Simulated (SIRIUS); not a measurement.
# Nb (Im-3m) in SIRIUS: further runs

One crystal, Nb, is run at these levels: PBE; tasks: eos task.

All numbers are computed with SIRIUS 7.12.0; they aren't measurements. Logs are shortened: lines on timing, memory, paths and dates and some standing lists are left out, and cuts for length are marked. The log counts tension as positive stress, the text compression.

**Measured values to compare with.**

“Pressure effects on the electronic structure and superconductivity of (TaNb)0.67(HfZrTi)0.33 high entropy alloy”, 2019, arxiv:1910.08312 quotes, for a bulk crystal of Nb: bulk modulus 169 GPa.

The results are compared with them further down.

## 1. The crystal as given

The structure is cubic, space group Im-3m (No. 229). The conventional cell has a = 3.328 Å, b = 3.328 Å, c = 3.328 Å, α = 90.00°, β = 90.00°, γ = 90.00°. Nb (site symmetry m-3m) has 8 Nb at 2.88 Å as nearest neighbours.

## 2. Eos task, PBE

File sirius.json:

```json
{
  "control": {
    "processing_unit": "cpu",
    "verbosity": 1,
    "num_bands_to_print": 13,
    "print_forces": false,
    "print_stress": true
  },
  "parameters": {
    "electronic_structure_method": "pseudopotential",
    "xc_functionals": ["XC_GGA_X_PBE", "XC_GGA_C_PBE"],
    "gk_cutoff": 6.4,
    "pw_cutoff": 20.0,
    "ngridk": [9, 9, 9],
    "shiftk": [0, 0, 0],
    "smearing": "fermi_dirac",
    "smearing_width": 0.0018374661,
    "num_bands": 13,
    "num_mag_dims": 0,
    "num_dft_iter": 100,
    "energy_tol": 1e-08,
    "density_tol": 1e-06
  },
  "iterative_solver": {
    "type": "davidson",
    "min_tolerance": 1e-10
  },
  "mixer": {
    "type": "anderson",
    "beta": 0.7,
    "max_history": 8
  },
  "settings": {
    "tol_ne": 1e-10
  },
  "unit_cell": {
    "lattice_vectors": [
      [-3.144409785071, 3.144409785071, 3.144409785071],
      [3.144409785071, -3.144409785071, 3.144409785071],
      [3.144409785071, 3.144409785071, -3.144409785071]
    ],
    "atom_coordinate_units": "lattice",
    "atom_types": ["Nb"],
    "atom_files": {
      "Nb": "Nb.json"
    },
    "atoms": {
      "Nb": [
        [0.0, 0.0, 0.0]
      ]
    }
  }
}
```

Potentials or basis: GBRV 1.5 PBE (ultrasoft).

The run is started by

```console
> upf_to_json nb_pbe_v1.uspp.F.UPF
> OMP_NUM_THREADS=1 sirius.scf --input=sirius.json --output=out.json --task=3 --volume_scale0=0.94 --volume_scale1=1.06 --num_eos_points=7
```

Log:

```text
[info] SIRIUS version : 7.12.0
[info] number of MPI ranks           : 1
[info] MPI grid                      : 1 1
[info] maximum number of OMP threads : 1
[fft] FFT context for density and potential
[fft] =====================================
[fft]   comm size                             : 1
[fft]   plane wave cutoff                     : 20
[fft]   grid size                             : 36 36 36   total : 46656
[fft]   grid limits                           : -17 18   -17 18   -17 18
[fft]   number of G-vectors within the cutoff : 7854
[fft]   local number of G-vectors             : 7854
[fft]   number of G-shells                    : 426
[fft] FFT context for coarse grid
[fft] =====================================
[fft]   comm size                             : 1
[fft]   plane wave cutoff                     : 12.8
[fft]   grid size                             : 24 24 24   total : 13824
[fft]   grid limits                           : -11 12   -11 12   -11 12
[fft]   number of G-vectors within the cutoff : 2047
[fft]   local number of G-vectors             : 2047
[fft]   number of G-shells                    : 128
[unit cell] lattice vectors
[unit cell]   a1 :      -3.0802201456      3.0802201456      3.0802201456
[unit cell]   a2 :       3.0802201456     -3.0802201456      3.0802201456
[unit cell]   a3 :       3.0802201456      3.0802201456     -3.0802201456
[unit cell] reciprocal lattice vectors
[unit cell]   b1 :       0.0000000000      1.0199247148      1.0199247148
[unit cell]   b2 :       1.0199247148      0.0000000000      1.0199247148
[unit cell]   b3 :       1.0199247148      1.0199247148      0.0000000000
[unit cell] unit cell volume :       116.89751046 [a.u.^3]
[unit cell] 1/sqrt(omega)    :         0.09249055
[unit cell] MT volume        :         0.00000000 ( 0.00%)
[unit cell] IT volume        :       116.89751046 (100.00%)
[unit cell] number of atom types : 1
[unit cell] type id : 0 symbol : Nb mt_radius : 201.014448 num_atoms : 1
[unit cell] total number of atoms : 1
[unit cell] number of symmetry classes : 1
[unit cell] number of PAW atoms : 0
[unit cell] minimum bond length:     5.335098
[unit cell] total number of pseudo wave-functions: 13
[sym] space group number   : 229
[sym] international symbol : Im-3m
[sym] Hall symbol          : -I 4 2 3
[sym] space group transformation matrix :
[sym]  -0.5000  0.5000  0.5000
[sym]   0.5000 -0.5000  0.5000
[sym]   0.5000  0.5000 -0.5000
[sym] space group origin shift :
[sym]   0.0000  0.0000  0.0000
[sym] number of space group operations  : 48
[sym] number of magnetic group operations : 48
[sym] metric tensor error: 0.0000e+00
[sym] rotation matrix error: 0.0000e+00
[atom type] label          : Nb
[atom type] --------------------------------------------------------------------------------
[atom type] symbol         : Nb
[atom type] name           :
[atom type] zn             : 13
[atom type] mass           : 0
[atom type] mt_radius      : 201.014
[atom type] num_mt_points  : 887
[atom type] grid_origin    : 0
[atom type] grid_name      : external
[atom type] number of core electrons    : 0
[atom type] number of valence electrons : 13
[atom type] total number of radial functions : 6
[atom type] lmax of radial functions         : 2
[atom type] max. number of radial functions  : 2
[atom type] total number of basis functions  : 18
[atom type] number of aw basis functions     : 18
[atom type] number of lo basis functions     : 0
[atom type] lmax_apw                         : -1
[atom type] lmax of beta-projectors          : 2
[atom type] number of ps wavefunctions       : 5
[atom type] charge augmentation              : true
[atom type] vloc is set                      : true
[atom type] ps_rho_core is set               : true
[atom type] ps_rho_total is set              : true
[atom type] Hubbard correction               : false
[atom type] spin-orbit coupling              : false
[atom type] atomic wave-functions            : {l: 0}, {l: 1}, {l: 2}, {l: 0}, {l: 1}
[info] total nuclear charge               : 13
[info]   number of core electrons         : 0
[info]   number of valence electrons      : 13
[info]   total number of electrons        : 13
[info]   extra charge                     : 0
[info] number of bands                    : 13
[info] number of spins                    : 1
[info] number of magnetic dimensions      : 0
[info] number of spinor components        : 1
[info] number of spinors per band index   : 1
[info] total number of beta projectors    : 18
[info] precision_wf                       : fp64
[info] precision_hs                       : fp64
[info] lmax_rf                            : 2
[info] smearing type                      : fermi_dirac
[info] smearing width                     : 0.00183747
[info] cyclic block size                  : 8
[info] |G+k| cutoff                       : 6.4
[info] use_symmetry                       : true
[info] so_correction                      : false
[... 16 lines left out ...]
[info] XC functionals
[info] ==============
[info] 1) XC_GGA_X_PBE : Perdew, Burke & Ernzerhof
[info] J. P. Perdew, K. Burke, and M. Ernzerhof,  Phys. Rev. Lett. 77, 3865 (1996) (10.1103/PhysRevLett.77.3865)
[info] J. P. Perdew, K. Burke, and M. Ernzerhof,  Phys. Rev. Lett. 78, 1396 (1997) (10.1103/PhysRevLett.78.1396)
[info] 2) XC_GGA_C_PBE : Perdew, Burke & Ernzerhof
[info] J. P. Perdew, K. Burke, and M. Ernzerhof,  Phys. Rev. Lett. 77, 3865 (1996) (10.1103/PhysRevLett.77.3865)
[info] J. P. Perdew, K. Burke, and M. Ernzerhof,  Phys. Rev. Lett. 78, 1396 (1997) (10.1103/PhysRevLett.78.1396)
[info] ==================
[info] approximate number of G+k vectors        : 517
[info] approximate number of G vectors          : 7896
[info] approximate number of coarse G vectors   : 2069
[info] approximate size of wave-function objects for each k-point: 0 Mb,  0 Mb/rank
EOS step : 0, lattice scale : 0.979586
lattice scale range : 0.979586 1.01961
volume scale range  : 0.94 1.06
+----------------------+
| new SCF ground state |
+----------------------+
[print_info] total number of k-points : 35
[print_info] --------------------------------------------------------------------------------
[print_info]   ik                vk                    weight  num_gkvec
[print_info] --------------------------------------------------------------------------------
[print_info]    0   0.0000   0.0000   0.0000         0.001372        531
[print_info]    1   0.1111   0.0000   0.0000         0.016461        527
[print_info]    2   0.2222   0.0000   0.0000         0.016461        521
[print_info]    3   0.3333   0.0000   0.0000         0.016461        519
[print_info]    4   0.4444   0.0000   0.0000         0.016461        520
[print_info]    5   0.1111   0.1111   0.0000         0.032922        525
[print_info]    6   0.2222   0.1111   0.0000         0.065844        520
[print_info]    7   0.3333   0.1111   0.0000         0.065844        515
[print_info]    8   0.4444   0.1111   0.0000         0.032922        516
[print_info]    9   0.2222   0.2222   0.0000         0.032922        519
[print_info]   10   0.3333   0.2222   0.0000         0.065844        519
[print_info]   11   0.3333   0.3333   0.0000         0.010974        523
[... 1353 lines left out ...]
[ground_state]     0.000000 5431.563028    0.000000
[ground_state]    -0.000000    0.000000 5431.563028
[ground_state] === stress_nonloc ===
[ground_state] -15564.709578    0.000000    0.000000
[ground_state]     0.000000-15564.709578   -0.000000
[ground_state]     0.000000   -0.000000-15564.709578
[ground_state] === stress_us ===
[ground_state] -5710.748236   -0.000000    0.000000
[ground_state]    -0.000000-5710.748236   -0.000000
[ground_state]     0.000000   -0.000000-5710.748236
[ground_state] === stress_us_nl ===
[ground_state] -21275.457814   -0.000000    0.000000
[ground_state]    -0.000000-21275.457814   -0.000000
[ground_state]     0.000000   -0.000000-21275.457814
[ground_state] === stress_total ===
[ground_state]   116.173952   -0.000000    0.000000
[ground_state]    -0.000000  116.173952   -0.000000
[ground_state]     0.000000   -0.000000  116.173952
final result:
volume: 116.897510, energy: -58.966131
volume: 119.384692, energy: -58.966632
volume: 121.871873, energy: -58.966804
volume: 124.359054, energy: -58.966682
volume: 126.846235, energy: -58.966289
volume: 129.333416, energy: -58.965650
volume: 131.820597, energy: -58.964787
```

Run time: 33 s. Hardware: 1 thread of Intel Xeon 6975P-C (Granite Rapids), shared host; peak memory 0.21 GiB.

Results:

```yaml
Equilibrium_volume: 18.09 Å³/atom
Bulk_modulus: 171 GPa
Pressure_derivative_of_the_bulk_modulus: 3.6
```

Energy against volume, from the lowest point:
```csv
volume (Å³/atom),energy (meV/atom)
17.322,18.31
17.691,4.69
18.060,0.00
18.428,3.34
18.797,14.03
19.165,31.40
19.534,54.88
```

(Part 1 of 2 ends here.)
